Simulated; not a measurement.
# LaGeAu: reading a single point

```yaml
crystal:
  lattice:
    - [4.45907, 0.00000, 0.00000]
    - [-2.22953, 3.86167, 0.00000]
    - [0.00000, 0.00000, 8.15513]
  atoms:
    - { symbol: La, position: [0.00000, 0.00000, 0.00960] }
    - { symbol: La, position: [0.00000, 0.00000, 0.50960] }
    - { symbol: Au, position: [0.33330, 0.66670, 0.25000] }
    - { symbol: Au, position: [0.66660, 0.33330, 0.75000] }
    - { symbol: Ge, position: [0.33330, 0.66670, 0.77730] }
    - { symbol: Ge, position: [0.66660, 0.33330, 0.27730] }
```

Single point with revPBE, no spin polarisation. Cutoff 420 eV, PAW datasets, 9×9×4 Γ-centred k mesh, gaussian filling (width 0.1565 eV).

Is there a gap?

It is a metal, with about 1.4 states/eV a cell as the mean within 0.25 eV of the Fermi level, mostly La d (58 %) and Ge p (16 %).

What do density and ELF say about some of the short contacts?

Au–Ge at 2.58 Å: least valence density 0.43 e/Å³ and ELF 0.41 there. La–Ge at 3.20 Å: least valence density 0.16 e/Å³ and ELF 0.17 there. La–Au at 3.24 Å: least valence density 0.17 e/Å³ and ELF 0.17 there. These are pseudo-fields; inside the PAW spheres they differ from the all-electron ones.

Is it stable against the elements?

-0.86 eV an atom against the elements' usual phases (free molecules for gases, crystals otherwise, with no correction for O₂ or N₂), so it is bound against them; other compounds may still compete. Relaxing would lower it.

What does the stress say?

The pressure is 4.8 GPa (compression positive), so with the atoms held at these fractions the cell would first expand. The principal stresses 3.6, 5.4, 5.4 GPa differ, so its shape would change too.

Give the Bader charges.

Bader charges in e: La +1.55, Ge -0.51, Au -1.04. In the mean La gives up most and Au takes most.

Origin: a database entry at a rescaled volume. Caveats: wide smearing; forces of this functional can be a tenth off on these datasets; f levels without a U or exact exchange are poorly placed.

The run behind this (6 atoms in its input) needed 1.7 min of wall time on 2 threads (processor not recorded). The program was a development build.
